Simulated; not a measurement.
# HgIBr: short molecular dynamics at 200 K

Theory: DFT PBE+D3(BJ), scalar-relativistic, plane waves, PAW. The runs took a 420 eV cutoff, a shifted (0.5, 0.5, 0.0 steps) 2×2×1 mesh and Fermi–Dirac smearing (0.02 eV). The mesh is coarse. Spin–orbit coupling is left out, which matters for the heavy elements here. No spin polarisation.

18 atoms, starting at 1.00 times the perfect crystal's volume (space group Cmc2_1, the cell as given, not relaxed at this level); Nosé–Hoover thermostat at 200 K, fixed cell; 15 steps of 6 fs. The run is short and not equilibrated. The time step is on the long side.

First frame:

```
CELL_PARAMETERS angstrom
0.00000 7.12611 0.00000
-7.55406 -3.56305 0.00000
0.00000 0.00000 13.22608
ATOMIC_POSITIONS crystal
Hg 0.83694 0.33333 0.50122
Hg 0.17028 0.00000 0.50122
Hg 0.50361 0.66667 0.50122
Hg 0.49639 0.33333 0.00122
Hg 0.82972 0.00000 0.00122
Hg 0.16306 0.66667 0.00122
I 0.77216 0.33333 0.13396
I 0.10550 0.00000 0.13396
I 0.43883 0.66667 0.13396
I 0.56117 0.33333 0.63396
I 0.89450 0.00000 0.63396
I 0.22784 0.66667 0.63396
Br 0.09850 0.33333 0.37682
Br 0.43183 0.00000 0.37682
Br 0.76516 0.66667 0.37682
Br 0.23484 0.33333 0.87682
Br 0.56817 0.00000 0.87682
Br 0.90150 0.66667 0.87682
```

```
Mean temperature over the second half                                                                                                                                                                                              : 116 K
Mean pressure over the second half (kinetic part included)                                                                                                                                                                         : -1.3 GPa
Mean potential energy above the perfect crystal (as given, at volume ratio 1; besides heat the difference comes from the crystal's own forces of up to 0.12 eV/Å; its own run had another smearing, without effect beside its gap) : 11 meV/atom
Drift of the conserved energy over the run                                                                                                                                                                                         : 0.042 meV/atom
Mean-square drift of Br from first to last step (mean shift of all atoms removed)                                                                                                                                                  : 0.02 Å²
Mean-square drift of Hg from first to last step (mean shift of all atoms removed)                                                                                                                                                  : 0.01 Å²
Mean-square drift of I from first to last step (mean shift of all atoms removed)                                                                                                                                                   : 0.02 Å²
```

Pair distribution functions g(r), second half of the run, up to half the cell's height:

| r (Å) | Br-Hg | Hg-I |
| --- | --- | --- |
| 2.35 | 0.0 | 0.0 |
| 2.45 | 0.3 | 0.0 |
| 2.55 | 14.2 | 0.0 |
| 2.65 | 0.0 | 6.7 |
| 2.75 | 0.0 | 6.2 |
| 2.85 | 0.0 | 0.0 |
| 2.95 | 0.0 | 0.0 |
| 3.05 | 0.0 | 0.0 |
| 3.15 | 1.0 | 0.0 |

Along the run (potential energy from its first value; pressure with the kinetic part):

```tsv
t (fs)	T (K)	ΔE_pot (meV/atom)	P (GPa)
0.0	200	0.0	-0.2
6.0	201	-0.1	-0.4
12.0	197	0.3	-0.5
18.0	190	1.3	-0.7
24.0	180	2.5	-0.8
30.0	168	4.0	-0.9
36.0	156	5.5	-1.0
42.0	145	7.0	-1.1
48.0	134	8.3	-1.2
54.0	126	9.5	-1.3
60.0	119	10.6	-1.3
66.0	114	11.4	-1.3
72.0	110	12.1	-1.3
78.0	108	12.6	-1.3
84.0	107	13.1	-1.3
90.0	108	13.5	-1.2
```

Cost: 1 run of about 10 core-minutes (earlier runs that led there not counted), on Arm Neoverse N1 (shared hosts).